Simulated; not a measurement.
Te:

```
Te
1.0
     4.45400    0.00000    0.00000
    -2.22700    3.85728    0.00000
     0.00000    0.00000    5.92400
Te
3
Direct
  0.73100 0.73100 0.00000
  0.00000 0.26900 0.66667
  0.26900 0.00000 0.33333
```

Base run:

| Quantity | Value |
| --- | --- |
| Program | unnamed code |
| Functional | PBEsol |
| Potentials or basis | all-electron LAPW, scalar-relativistic |
| Cutoff | 215 eV |
| Density cutoff | 862 eV |
| Basis error allowed | 0.002 eV/atom |
| k mesh | 7 × 7 × 5 |
| Occupations | fermi-dirac, width 0.05 eV |
| Spin | no spin polarisation |

Its results: pressure -0.9 GPa; largest force 0.099 eV/Å.

Problem. After a change of settings the same cell gave: pressure 1.5 GPa; largest force 0.144 eV/Å. Which change was it?
A. potentials or basis from all-electron LAPW, scalar-relativistic to all-electron LAPW, non-relativistic
B. basis error allowed from 0.002 eV/atom to 0.001 eV/atom
C. functional from PBEsol to PBE
D. k mesh from 7 × 7 × 5 to 4 × 4 × 3; occupations from fermi-dirac, width 0.05 eV to fermi-dirac, width 0.03 eV

Solution. C.

PBE binds less tightly than PBEsol, so the same cell stands under more pressure.

Not every run made on this cell is shown here.

Time and hardware: 12 timed runs behind this (inputs of 3 atoms) needed 4.8 s to 2.4 min of wall time each (median 26 s), on 2 threads of various Arm Neoverse and Intel Xeon processors. For example: PBEsol single point (2 runs), 4.8 to 25 s each; PBE single point, 39 s. The times give a sense of scale, and aren't a controlled comparison. The hosts were shared, and the program was a development build.
